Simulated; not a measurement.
**MnRh: relaxation of cell and atoms with PBEsol+D3(BJ)**

The system is MnRh.

```
Rh Mn
1.0
     3.04400    0.00000    0.00000
     0.00000    3.04400    0.00000
     0.00000    0.00000    3.04400
Rh Mn
1 1
Cartesian
  1.5220 1.5220 1.5220
  0.0000 0.0000 0.0000
```

```
Program             : unnamed code
Task                : relaxation of cell and atoms
Functional          : PBEsol
Dispersion          : D3(BJ)
Potentials or basis : built-in PAW
Cutoff              : 420 eV (not typed: the program's choice for these potentials)
k mesh              : 9 × 9 × 9
Occupations         : fermi-dirac, width 0.05 eV
Spin                : collinear spin, ferromagnetic start
Starting moments    : [0.6, 4.0] μB
```

* Relaxed volume: 13.00 Å³/atom
* Relaxed cell: a = 2.962 Å, b = 2.962 Å, c = 2.962 Å, α = 90.00°, β = 90.00°, γ = 90.00°
* Space group after relaxing (to 0.05 Å): Pm-3m (No. 221)
* Energy gained by relaxing: 55.8 meV/atom
* Ionic steps: 6
* Pressure after relaxing: 0.0 GPa
* Band gap on the k mesh: none (metal or under the smearing width)
* Net moment: 4.00 μB per cell
* Absolute moment: 4.04 μB per cell
* Site moments: Rh +0.57; Mn +3.30 μB

Step by step:
```
step  energy change (eV)  largest force (eV/Å)  volume (Å³)
   1              0.0000                0.0000        28.21
   2             -0.0954                0.0000        25.19
   3             -0.1123                0.0000        26.11
   4             -0.1126                0.0000        26.00
   5             -0.1127                0.0000        25.99
   6             -0.1116                0.0000        25.99
```

Final structure:
```
Rh Mn
1.0
     2.96218    0.00000    0.00000
     0.00000    2.96218    0.00000
     0.00000    0.00000    2.96218
Rh Mn
1 1
Direct
  0.50000 0.50000 0.50000
  0.00000 0.00000 0.00000
```

Levels at points of the mesh, in eV from the Fermi level:
Spin up:
| k point | band 14 | band 15 | band 16 | band 17 | band 18 | band 19 | band 20 | band 21 | band 22 | band 23 |
| --- | --- | --- | --- | --- | --- | --- | --- | --- | --- | --- |
| (0.00, 0.00, 0.00) | -2.93 | -1.15 | -1.15 | 0.35 | 0.35 | 0.35 | 8.86 | 8.86 | 8.86 | 16.54 |
Spin down:
| k point | band 12 | band 13 | band 14 | band 15 | band 16 | band 17 |
| --- | --- | --- | --- | --- | --- | --- |
| (0.00, 0.00, 0.00) | -1.75 | -1.75 | -1.75 | 1.49 | 1.49 | 2.58 |

Run time: 30 s on 2 threads of Intel(R) Xeon(R) Processor @ 2.50GHz (Skylake/Cascade Lake), on a shared host, peak memory 0.37 GiB.

Caveat: the plane-wave basis is chosen anew once the cell has moved, so the energies of steps on either side of that aren't comparable; pairwise dispersion overbinds metals, which lowers pressure and volume; the PAW data sets come from PBE, with cores solved anew for the run's functional, which leaves a small shift of forces and pressure.
